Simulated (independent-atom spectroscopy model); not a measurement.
# Photoelectron survey of K₂PtS₂

Material: K₂PtS₂, density 4.705 g/cm³ (from a cell in the Crystallography Open Database). Peak areas are calculated for a homogeneous solid (computed cross sections, dipole angular factors, TPP-2M paths, tabulated binding energies of the elements, no chemical shifts). The TPP-2M gap parameter is set to 0, which shortens the paths if the solid is an insulator. Listed are full shells bound by more than 14 eV, with kinetic energy above 150 eV and area above 1 % of the strongest (a doublet is listed only if both partners pass the cuts on binding and kinetic energy, and then whole if its stronger partner passes 1 %); Auger lines and the 2s levels of N, O and F are left out, and shallow levels are bands in real solids.

Conditions: photon energy 1486.7 eV, 90° between source and analyser.

```csv
binding energy (eV),assignment,relative intensity
18.3,K 3p,7.6
34.8,K 3s,6.8
51.7,Pt 5p3/2,11.4
65.3,Pt 5p1/2,4.9
71.2,Pt 4f7/2,84.3
74.5,Pt 4f5/2,66.2
101.7,Pt 5s,5.2
162.5,S 2p3/2,21.0
163.6,S 2p1/2,10.7
230.9,S 2s,30.8
294.6,K 2p3/2,47.3
297.3,K 2p1/2,24.2
314.6,Pt 4d5/2,100.0
331.6,Pt 4d3/2,66.7
378.6,K 2s,44.9
519.4,Pt 4p3/2,45.9
609.1,Pt 4p1/2,15.9
725.4,Pt 4s,13.9
```
